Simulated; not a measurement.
## Clamped-ion strain scan in VN

These are results of DFT PBE, scalar-relativistic, plane waves, PAW, not measurements. Cutoff 420 eV, Γ-centred 26×26×26 k-points, Gaussian smearing of 0.15 eV. No spin polarisation. Energies are free energies at this smearing, counted from the undisturbed cell; pressure is positive in compression.

The starting cell (relaxed at this level; with this scan's settings it stands at 0.1 GPa):

```yaml
crystal:
  lattice:
    - [0.00000, 2.05829, 2.05829]
    - [2.05829, 0.00000, 2.05829]
    - [2.05829, 2.05829, 0.00000]
  atoms:
    - { symbol: V, position: [0.00000, 0.00000, 0.00000] }
    - { symbol: N, position: [0.50000, 0.50000, 0.50000] }
```

The cell is strained by ε times the Voigt pattern (0, 1, 0, 0, 0, 0) (xx, yy, zz, yz, xz, xy; engineering shear) with fractional coordinates fixed. The cell is metallic on the mesh throughout.

| ε | ΔE (meV/atom) | stress summed along the pattern (GPa, tension positive) | pressure (GPa) |
| --- | --- | --- | --- |
| -0.0200 | ? | ? | 7.0 |
| -0.0100 | 1.8 | -6.61 | 3.4 |
| 0.0000 | 0.0 | -0.07 | 0.1 |
| 0.0050 | 0.4 | 2.90 | -1.5 |
| 0.0150 | 3.5 | 8.28 | -4.3 |
| 0.0200 | 6.1 | 10.70 | -5.6 |

(1) Give the withheld values.

Results:

(1) ΔE (meV/atom) at ε = -0.0200: 7.4; stress summed along the pattern (GPa, tension positive) at ε = -0.0200: -14.02.

Cost: 6 runs of about 2.2 core-minutes in all, on Intel Xeon Platinum 8488C (Sapphire Rapids) (shared hosts).